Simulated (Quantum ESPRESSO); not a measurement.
# EuMn2P2 under changes of volume

One of the cells (20.912 Å³/atom); the others are scaled copies at fixed shape and fractional positions:

```
Eu Mn P
1.0
     4.14300    0.00000    0.00000
    -2.07150    3.58794    0.00000
     0.00000    0.00000    7.03400
Eu Mn P
1 2 2
Direct
  0.00000 0.00000 0.00000
  0.66667 0.33333 0.38000
  0.33333 0.66667 0.62000
  0.66667 0.33333 0.74000
  0.33333 0.66667 0.26000
```

```yaml
Program: Quantum ESPRESSO 7.5
Functional: PBEsol
Potentials_or_basis: SSSP 1.3 efficiency PBE
Cutoff: 884 eV
Density_cutoff: 10612 eV
k_mesh: 8 × 8 × 4
Occupations: fermi-dirac, width 0.05 eV
Spin: collinear spin, ferromagnetic start
Starting_moments: "[7.0, 4.0, 4.0, 0.0, 0.0] μB"
```

```csv
volume (Å³/atom),energy over the lowest point (meV/atom),pressure (GPa),moment (μB per cell)
19.657,0.00,-12.2,12.68
20.075,32.79,-12.4,13.03
20.494,65.49,-12.3,13.43
20.912,97.39,-12.0,13.86
21.330,127.75,-11.0,14.48
21.748,?,?,?
```

Task: What does the run at 21.748 Å³/atom give?

Result: Energy over the lowest point 154.45 meV/atom; pressure -10.3 GPa; moment 15.01 μB per cell.

Worked out: A Birch-Murnaghan fit of order 3 (a polynomial in V^(-2/3)) to the other rows has no minimum within the range. It gives 156.21 meV/atom at 21.748 Å³/atom, against the run's 154.45, and -dE/dV = -10.5 GPa, against -10.3. A parabola through the other rows of the moment, of slope 1.64 μB per Å³/atom there, extrapolates to 15.11 μB, against the run's 15.01.

Energies are extrapolated to zero smearing.

Caveats: the potentials were made for another functional, which shifts forces and pressure; without U or exact exchange the f levels are misplaced, which can close gaps and shift moments and volumes; only a ferromagnetic start was run, and an antiferromagnetic order may lie lower in energy.

Cost: 6 timed runs behind this (PBEsol single point; inputs of 5 atoms) needed 5.7 to 7.9 min of wall time each (median 6.3 min), on 2 MPI ranks of AMD EPYC 7R43 (Zen 3). Launch command: `OMP_NUM_THREADS=1 mpirun -n 2 pw.x -nk 2 -in pw.in > pw.out`. The hosts were shared with other jobs, which can slow a run.
